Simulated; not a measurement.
NiH2O2

Computed with an electronic-structure code (plane waves, PAW, 420 eV cutoff): PBE with spin–orbit coupling, two-component spinors, 8×8×6 k-mesh, Gaussian smearing of 0.05 eV. The datasets are the program's generated set soft_2.

```xyz
5
Lattice="3.1734 0.0000 0.0000 -1.5867 2.7482 0.0000 0.0000 0.0000 4.6927" Properties=species:S:1:pos:R:3 pbc="T T T"
Ni    0.0000    0.0000    0.0000
H     0.0000    1.8321    1.9702
H     1.5867    0.9161    2.7225
O     0.0000    1.8321    0.9976
O     1.5867    0.9161    3.6951
```

The chain of runs began from a measured cell (COD), expanded in volume. The relaxed cell keeps the space group but stands far from the database's in volume, proportions or bond lengths, so the results may not describe the measured structure. The database's entry of this formula in the relaxed cell's space group, P-3m1, has axes of 3.127 × 3.127 × 4.606 Å and 7.80 Å³/atom (2018), the relaxed one 3.173 × 3.173 × 4.693 Å and 8.19.

Magnetic state: ferromagnetic, site spin moments Ni 1.60; H 0.12; O 0.27 μB, along [001] (Cartesian), which lowers the symmetry.

Cell and atoms are those of this level's equilibrium.

The cell has space group P-3m1 (read at 0.01 Å). In it the stress is 0.04, 0.04, -0.06, 0.00, 0.00, 0.00 GPa, so the shape isn't fully relaxed, and the largest force component 0.003 eV/Å. Each change below starts from this cell, without further relaxation. Stress is in GPa, positive in compression, in the order xx, yy, zz, yz, xz, xy; energies are counted from the cell above.

Problem. One atom was moved along a Cartesian axis, and these forces appeared. Which atom, and about how far?
| atom | Fx (eV/Å) | Fy | Fz |
| --- | --- | --- | --- |
| Ni1 | 0.000 | 0.000 | 0.026 |
| H2 | 0.000 | 0.000 | -0.860 |
| H3 | 0.000 | 0.000 | -0.008 |
| O4 | 0.000 | 0.000 | 0.847 |
| O5 | 0.000 | 0.000 | -0.005 |

Solution. Atom 2 (H) is moved by 0.02 Å along z; the energy changes by 8.8 meV per cell.

Problem. A single strain component, atoms carried along, gave the stress -5.05, -2.11, -1.51, 0.06, 0.00, 0.00. Which component, and about how large?

Solution. An engineering strain of 3 % in xx; the energy changes by 19.9 meV per cell.

Site moments are of spin, integrated over Gaussian weights of 0.5 Å, which gives about a tenth less on f atoms than spheres do. Only parallel moments were tried, so the real magnetic order may be another.

Time and hardware: 3 timed runs behind this (inputs of 5 atoms) needed 13 to 43 s of wall time each, on 4 threads of Arm Neoverse V2. Launch command: `dft run input.yaml --threads 4 --pin off --max-ram 7168MiB --backend cpu --events-out ev --progress --plain --runs-dir out`. The hosts were shared, so the times are rough. The program was a development build.
